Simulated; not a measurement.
# CsEuCl3: a relaxation

Aim: a sound relaxation of CsEuCl3. The structure is shown as the input types it.

A COD entry behind a cell of this session may itself be a prediction, so a difference from it is no test against experiment.

Computed with an electronic-structure code (DFT PBEsol, scalar-relativistic, plane waves, PAW; settings changed (as first typed), unless a step's input says otherwise).

5 further runs of the same task are left out: 5 set aside as unsound or not needed.

## Step 1: Starting point

The structure is tetragonal, space group P4mm (No. 99). The conventional cell has a = 5.551 Å, b = 5.551 Å, c = 5.542 Å, α = 90.00°, β = 90.00°, γ = 90.00°. Around Cs (site symmetry 4mm) lie 12 Cl at 3.89 to 3.95 Å. Eu (site symmetry 4mm) is surrounded by 6 Cl at 2.77 to 2.78 Å. Cl (site symmetry 4mm) has 2 Eu at 2.77 Å and 4 Cs at 3.93 Å in its first shell of neighbours. Around Cl (site symmetry 2mm) lie 2 Eu at 2.78 Å and 4 Cs at 3.89 to 3.95 Å.

Structure file:

```
CELL_PARAMETERS angstrom
5.55093 0.00000 0.00000
0.00000 5.55093 0.00000
0.00000 0.00000 5.54176
ATOMIC_POSITIONS crystal
Cs 0.00000 0.00000 0.00133
Eu 0.50000 0.50000 0.49814
Cl 0.50000 0.50000 0.99770
Cl 0.00000 0.50000 0.49441
Cl 0.50000 0.00000 0.49441
```

## Step 2: Running it

input.yaml reads:

```yaml
crystal:
  lattice:
    - [5.550933265, 0.0, 0.0]
    - [0.0, 5.550933265, 0.0]
    - [0.0, 0.0, 5.5417578762]
  atoms:
    - { symbol: Cs, position: [0.0, 0.0, 0.0013309134] }
    - { symbol: Eu, position: [0.5, 0.5, 0.4981435618], spin: 7.46 }
    - { symbol: Cl, position: [0.5, 0.5, 0.9976973504] }
    - { symbol: Cl, position: [0.0, 0.5, 0.4944140872] }
    - { symbol: Cl, position: [0.5, 0.0, 0.4944140872] }
basis:
  ecutwfc: 420
kpoints:
  mp_grid: { grid: [1, 1, 1] }
hamiltonian:
  xc: pbesol
scf:
  occupations: { method: gaussian, width: 0.02 }
  lower_state_search: "off"
  max_iter: 75
output:
  forces: true
  eigenvalues: true
  stress: true
magnetization:
  spin_polarized: true
relax:
  adjacent_minimum: "off"
  f_tol: 0.005
  max_steps: 80
  cell: { stress_tol: 0.05 }
```

Started as:

```console
$ dft run input.yaml --threads 8 --pin off --max-ram 14336MiB --backend cpu --events-out ev --progress --plain --runs-dir out
```

**Question.** How will this run end, and is anything wrong with its input?

This run ends as converged. That alone doesn't make the input a sound one.

In the input, kpoints.mp_grid.grid is [1, 1, 1]. One k-point can't sample the Brillouin zone of so small a cell.

Run again and compare: set kpoints.mp_grid.grid to [6, 6, 6].

Timing: of two timed runs behind this (inputs of 5 atoms), the shorter needed 10 s of wall time and the longer 11 s, on 8 threads of Intel Xeon 6975P-C (Granite Rapids). Of these: PBEsol cell relaxation, 11 s. The hosts were shared, so the times are rough. The program was a development build.
